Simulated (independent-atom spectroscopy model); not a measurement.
# GdScO₃: electron backscattering and penetration

Material: GdScO₃, density 6.604 g/cm³ (from a DFT-relaxed cell). Simulated by single-scattering Monte Carlo in a thick homogeneous target (6000 tracks per energy, so values carry statistical noise): Dirac partial-wave elastic cross sections of free atoms and continuous slowing down by the Joy-Luo formula, without straggling or secondary electrons. Tracks are followed down to 3 % of the beam energy or 100 eV, whichever is larger.

Input settings:

```yaml
task: "sem"
elements: ["Gd", "Sc", "O"]
counts: [1, 1, 3]
density: 6.604   # g/cm^3
beam_energy: [3, 10, 20]   # keV
tilt: 45   # deg
```

Beam tilt 45° from the normal.

| beam (keV) | backscatter coefficient | mean exit energy / beam energy | depth holding 99 % of tracks (nm) | median deposition depth (nm) | radius holding 90 % of exits (nm) |
| --- | --- | --- | --- | --- | --- |
| 3 | 0.40 | 0.71 | 69 | 18 | 41 |
| 10 | 0.45 | 0.74 | 430 | 120 | 250 |
| 20 | 0.45 | 0.75 | 1400 | 360 | 800 |

Run: 1.1 s of CPU time on 1 thread of Intel(R) Xeon(R) Processor @ 2.60GHz (shared host), peak memory 0.87 GiB.
